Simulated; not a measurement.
## SnP₃: estimating a transition pressure

These are results of an electronic-structure code, DFT PBE, scalar-relativistic, plane waves, PAW, not measurements. Settings: cutoff 420 eV, Γ-centred meshes spaced at most about 0.3 Å⁻¹, and about 0.25 Å⁻¹ or finer for metals (2π included), Gaussian smearing. No spin polarisation.

All energies are static (0 K, no zero-point motion). All cells are relaxed at this level.

```json
{"form": "A", "space group": "R-3m (No. 166)", "conventional cell": "a = 7.443 Å, c = 10.829 Å", "V (Å³/atom)": "21.65", "E over A (meV/atom)": "0"}
{"form": "B", "space group": "I4/mmm (No. 139)", "conventional cell": "a = 3.779 Å, c = 10.425 Å", "V (Å³/atom)": "18.61", "E over A (meV/atom)": "238"}
{"form": "C", "space group": "P6_3/mmc (No. 194)", "conventional cell": "a = 7.317 Å, c = 3.302 Å", "V (Å³/atom)": "19.14", "E over A (meV/atom)": "329"}
{"form": "D", "space group": "Pm-3m (No. 221)", "conventional cell": "a = 4.173 Å", "V (Å³/atom)": "18.17", "E over A (meV/atom)": "739"}
```

Question: Estimate the pressure at which each denser form shown overtakes A in enthalpy, neglecting compression, and say which comes first.

Answer: With H = E + PV and fixed volumes, the enthalpies cross at P = ΔE/(V_A − V) for a denser form of volume V). For B: 0.238 eV / 3.04 Å³ = 0.0783 eV/Å³ = 13 GPa. For C: 0.329 eV / 2.51 Å³ = 0.1311 eV/Å³ = 21 GPa. For D: 0.739 eV / 3.48 Å³ = 0.2124 eV/Å³ = 34 GPa. (1 eV/Å³ = 160.2 GPa.) B comes first. From B the next step is to D, at (0.739 − 0.238) eV / 0.44 Å³, about 182 GPa by the same rule. The more open form is usually the softer one, so ΔV shrinks under load and the true crossing tends to lie higher; dense phases that weren't computed may step in before it.

Origin: A, reached from a cell as deposited in COD, among other starts; B, C and D, invented. In I4/mmm, Pm-3m an odd number of electrons in the primitive cell allows no gap without spin; a larger cell or a magnetic state could open one.
